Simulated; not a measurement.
# YN: a tetragonal deformation path

An exercise on one series of results from a longer session: the logs are not shown, and one member is left open.

Computed with an electronic-structure code (DFT PBE, scalar-relativistic, plane waves, PAW, unless a step's input says otherwise).

### Starting point

It takes space group Fm-3m (No. 225, cubic). Conventional cell: a = 4.877 Å, b = 4.877 Å, c = 4.877 Å, α = 90.00°, β = 90.00°, γ = 90.00°. Y (site symmetry m-3m) is surrounded by 6 N at 2.44 Å. N (site symmetry m-3m) is surrounded by 6 Y at 2.44 Å.

Structure file:

```cif
data_structure
_symmetry_space_group_name_H-M 'Fm-3m'
_symmetry_Int_Tables_number 225
_cell_length_a 4.8770
_cell_length_b 4.8770
_cell_length_c 4.8770
_cell_angle_alpha 90.000
_cell_angle_beta 90.000
_cell_angle_gamma 90.000
_cell_volume 116.00
loop_
_atom_site_label
_atom_site_type_symbol
_atom_site_symmetry_multiplicity
_atom_site_Wyckoff_symbol
_atom_site_fract_x
_atom_site_fract_y
_atom_site_fract_z
_atom_site_occupancy
Y1 Y 4 a 0.00000 0.00000 0.00000 1
N1 N 4 b 0.50000 0.00000 0.00000 1
```

No relaxation comes first: the listed cell is the starting point.

### The reference cell

Reference values: F = -4236.0764 eV; pressure 2.92 GPa; largest force 0.000 eV/Å; gap on the mesh 0.18 eV. It was computed beforehand with the settings of the runs below.

The first run:

At fixed volume and fractional coordinates, lengths along (0.000, 0.000, 1.000) are scaled against those across it; ρ is that ratio over its starting value.

File input.yaml:

```yaml
crystal:
  lattice:
    - [0.0, 2.7372614976, 1.9352438788]
    - [2.7372614976, 0.0, 1.9352438788]
    - [2.7372614976, 2.7372614976, 0.0]
  atoms:
    - { symbol: "Y", position: [0.0, 0.0, 0.0] }
    - { symbol: "N", position: [0.5, 0.5, 0.5] }
basis:
  ecutwfc: 420
kpoints:
  mp_grid: { grid: [14, 14, 14] }
hamiltonian:
  xc: pbe
scf:
  occupations: { method: gaussian, width: 0.03 }
output:
  forces: true
  stress: true
  eigenvalues: true
```

Launch:

```sh
> dft run input.yaml --threads 1 --pin off --max-ram 2560MiB --backend cpu --events-out ev --progress --plain --runs-dir out
```

Steps of the session up to this table: ρ = 0.707; ρ = 1.414; ρ = 0.850; At ρ = 1.200; At ρ = 0.780; Point ρ = 1.300; Point ρ = 0.920; At ρ = 1.100; ρ = 0.650; At ρ = 1.500; At ρ = 0.960; Point ρ = 1.050.

One of the session's tables, all rows but one given; the rest of the session is left out.

Collected from the runs (energy zero: the undisturbed cell):

```
    ρ  ΔE (meV/atom)  pressure (GPa)  gap on the mesh (eV)
0.650         2336.3            63.6                  0.00
0.707         1462.3            45.7                  0.00
0.780          671.2            27.1                  0.00
0.850          253.5            13.3                  0.00
0.920           59.4             5.6                  0.00
0.960           13.5             3.5                  0.00
1.000            0.0             2.9                  0.18
1.050           17.5             3.8                  0.08
1.100              ?               ?                     ?
1.200          225.6            14.1                  0.00
1.300          462.3            25.4                  0.00
1.414          814.2            40.9                  0.00
1.500         1128.5            53.2                  0.00
```

**Question.** Estimate the row for ρ = 1.100.

Worked estimate for «ΔE (meV/atom)». A straight line through the neighbours (1.050, 17.5) and (1.200, 225.6) gives 17.5 + (225.6 − 17.5) × (1.100 − 1.050) / (1.200 − 1.050) = 86.9; a parabola fitted to 4 rows on both sides gives 67.6.

**Answer.** ΔE (meV/atom): 64.2; pressure (GPa): 6.1; gap on the mesh (eV): 0.01. In «ΔE (meV/atom)» the line misses by +22.7 and the parabola by +3.4.

Run times: 13 of the runs behind this (PBE single point; inputs of 2 atoms) took 3.7 to 6.3 s of wall time each (median 5.3 s), on one thread of Arm Neoverse V1. The hosts were shared, so the times are rough. The program was a development build.
